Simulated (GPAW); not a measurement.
Runs of GPAW 26.7.0 on TaTi. The structure is orthorhombic, space group Cmmm (No. 65). Conventional cell: a = 3.266 Å, b = 4.595 Å, c = 4.684 Å, α = 90.00°, β = 90.00°, γ = 90.00°. Ta (site symmetry mmm) is surrounded by 4 Ta at 2.82 Å and 4 Ti at 2.86 Å. Ti (site symmetry mmm) has 4 Ti at 2.82 Å and 4 Ta at 2.86 Å as nearest neighbours. The cell comes from a database or a generator and needn't be the stable form of this composition.

| task | cell | k mesh | band path | band points | optimizer | fmax | max steps | gap on the mesh (eV) | pressure (GPa) |
| --- | --- | --- | --- | --- | --- | --- | --- | --- | --- |
| band structure | as given | 8 × 8 × 5 | GXSRAZGYX1A1TY,ZT | 60 | - | - | - | - | -4.7 |
| relaxation of cell and atoms | relaxed to 5 GPa | 7 × 7 × 4 | - | - | BFGS | 0.02 eV/Å | 60 | none | 5.1 |
| single point | atoms moved at random, drawn with an rms of 0.05 Å | 10 × 10 × 6 | - | - | - | - | - | none | -4.3 |
| relaxation of cell and atoms | relaxed to 10 GPa | 7 × 7 × 4 | - | - | BFGS | 0.02 eV/Å | 60 | none | 10.0 |
| relaxation of cell and atoms | relaxed to 20 GPa | 7 × 7 × 4 | - | - | BFGS | 0.02 eV/Å | 60 | none | 20.0 |
| single point | as given | 10 × 10 × 6 | - | - | - | - | - | none | (a) |
| relaxation of cell and atoms | relaxed | 7 × 7 × 4 | - | - | BFGS | 0.02 eV/Å | 60 | none | 0.0 |
| relaxation of cell and atoms | relaxed to 2 GPa | 7 × 7 × 4 | - | - | BFGS | 0.02 eV/Å | 60 | none | 2.0 |
| relaxation of cell and atoms | relaxed to 30 GPa | 7 × 7 × 4 | - | - | BFGS | 0.02 eV/Å | 60 | none | 30.0 |

Alike in all rows: level PBEsol; potentials or basis PAW data sets generated in the run's folder for this functional, pw; no spin polarisation; cutoff (eV) 600; smearing fermi-dirac 0.05 eV.

Fill in the values left out.

(a) -4.4.

Caveats: the real-space grid changes only in steps as the cell moves (some runs); spin-orbit coupling is left out, which moves the levels of the heavy elements (some runs).

A k mesh can miss the band edges, and the runs leave out spin-orbit coupling on Ta.

A gap of «none» marks a metal or a gap under the smearing width.

Wall-clock times with 2 atoms in the input: PBEsol band structure, 24 s; PBEsol single point (2 runs), 30 to 67 s each; PBEsol cell relaxation (6 runs), 90 s to 3.1 min each. They ran on one thread of AMD EPYC 9R45 (Zen 5). Each time covers all that its run computed. The hosts were shared, so the times are rough.
